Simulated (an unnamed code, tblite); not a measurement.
# MgSiP₂ with GFN2-xTB from a Python script

These are simulated results from tblite 0.8.0, not measurements. The cell began as a measured structure and was relaxed with r2SCAN in plane waves (unnamed code). All runs are without spin polarisation.

Space group I-42d (No. 122), tetragonal; a = 5.720 Å, c = 10.201 Å in the conventional setting, 20.86 Å³ an atom. Mg is surrounded by 4 P at 2.54 Å; Si is surrounded by 4 P at 2.25 Å; P is surrounded by 2 Si at 2.25 Å and 2 Mg at 2.54 Å.

tblite solves periodic systems at the zone centre alone, so the script builds a cluster of 2×2×1 conventional cells (64 atoms), which folds in a coarse mesh of k points.

Input script:

```python
import json
from ase import Atoms
from ase.build import make_supercell
from ase.units import Bohr, GPa, Hartree
from tblite.interface import Calculator

atoms = Atoms(['Mg', 'Mg', 'Si', 'Si', 'P', 'P', 'P', 'P'],
              cell=[[-2.85991747, 2.85991747, 5.10046395], [2.85991747, -2.85991747, 5.10046395], [2.85991747, 2.85991747, -5.10046395]],
              scaled_positions=[[0.5, 0.5, 0.0], [0.25, 0.75, 0.5], [0.0, 0.0, 0.0], [0.75, 0.25, 0.5], [0.375, 0.332314026, 0.457314026], [0.667685974, 0.125, 1.042685974], [0.875, 0.917685974, 0.542685974], [0.082314026, 0.625, -0.042685974]],
              pbc=True)
cluster = make_supercell(atoms, [[0, 2, 2], [2, 0, 2], [1, 1, 0]])
calc = Calculator('GFN2-xTB', cluster.numbers, cluster.positions / Bohr, lattice=cluster.cell[:] / Bohr, periodic=cluster.pbc)
calc.set('temperature', 0.02 / Hartree)
calc.set('max-iter', 150)
res = calc.singlepoint()
levels = res.get('orbital-energies') * Hartree
nv = round(res.get('orbital-occupations').sum() / 2)
cells = len(cluster) // len(atoms)
out = {'energy_per_cell': res.get('energy') * Hartree / cells, 'homo': levels[nv - 1], 'lumo': levels[nv],
       'stress': (-res.get('virial') * Hartree / cluster.get_volume() / GPa).tolist(), 'charges': res.get('charges')[:len(atoms)].tolist(), 'electrons': 2 * nv / cells}
json.dump(out, open('results.json', 'w'))
for key, value in out.items():
    print(key, value)
```

Command: `python run.py`.

The log:

```
------------------------------------------------------------
  cycle        total energy    energy error   density error
------------------------------------------------------------
      1     -109.9157030342  -1.1056086E+02   4.0602287E-01
      2     -112.8875466874  -2.9718437E+00   2.5538453E-01
      3     -116.2380229269  -3.3504762E+00   1.7267316E-01
      4     -118.5991310443  -2.3611081E+00   1.0231358E-01
      5     -118.6076049613  -8.4739170E-03   8.1415634E-02
      6     -118.3016964348   3.0590853E-01   6.1336169E-02
      7     -118.5709945759  -2.6929814E-01   3.5338318E-02
      8     -118.6345771060  -6.3582530E-02   1.8435796E-02
      9     -118.6554337680  -2.0856662E-02   4.4367138E-03
     10     -118.6560735930  -6.3982503E-04   3.0189822E-03
     11     -118.6563305353  -2.5694233E-04   1.6894984E-03
     12     -118.6564522703  -1.2173494E-04   9.1994602E-04
     13     -118.6564866729  -3.4402653E-05   5.1339090E-04
     14     -118.6564981292  -1.1456261E-05   1.4164226E-04
     15     -118.6564992732  -1.1440157E-06   5.8781807E-05
     16     -118.6564990437   2.2952305E-07   8.4417941E-05
     17     -118.6564991353  -9.1651529E-08   7.4458203E-05
     18     -118.6564991518  -1.6443792E-08   7.2551159E-05
     19     -118.6564992607  -1.0895783E-07   5.5160308E-05
     20     -118.6564993753  -1.1458053E-07   2.9898353E-05
     21     -118.6564994194  -4.4041016E-08   7.3283056E-06
------------------------------------------------------------

energy_per_cell -403.60097625006824
homo -9.93056142239705
lumo -7.4955720753952475
stress [[1.569405963558445, -1.5879880674862922e-05, -9.6077482977522e-06], [-1.5879880675262274e-05, 1.5694061971678146, -9.554808422012047e-06], [-9.607748297628078e-06, -9.554808421968913e-06, 0.6724516407152407]]
charges [0.4691919236533062, 0.46919649706317507, 0.5603000505461646, 0.5603274848004082, -0.5148490362812815, -0.5147940690850366, -0.5148265308511026, -0.5147669398953721]
electrons 32.0
```

The cycle table is in hartree for the whole cluster, and the lines after it are in eV (the energy for one cell). The printed stress is in GPa and positive in compression, and the pressure is its mean diagonal.

GFN2-xTB gives a gap of 2.43 eV. On the same cell, plane-wave PBE (unnamed code, 6×6×6 k points and the special points) gives a gap of 1.35 eV and r2SCAN a gap of 1.62 eV; on shared hosts these took about 17 and 34 core-seconds on the 8-atom cell. Semilocal gaps usually lie below measured ones. xTB was fitted to molecules, so gaps, charges and pressures of solids can be far off, and the gap also depends on the size of the cluster.

The same script was run on cells scaled at fixed shape and fractional coordinates:

| volume (Å³/atom) | energy (meV/atom) | pressure (GPa, positive in compression) | gap (eV) |
| --- | --- | --- | --- |
| 18.36 | 108.7 | 14.30 | 2.65 |
| 19.61 | 29.2 | 6.51 | 2.55 |
| 20.86 | 0.0 | 1.27 | 2.43 |
| 22.11 | 4.6 | -2.29 | 2.26 |
| 23.36 | 32.4 | -4.68 | 1.95 |

A Birch-Murnaghan fit puts the minimum at 21.26 Å³/atom, 1.9 % above the given cell, with a bulk modulus of 64.5 GPa at fixed shape.

xTB was fitted mostly to molecules, and a small cluster samples few k points, so gaps, pressures and kinks along a curve can be far from a solid's.
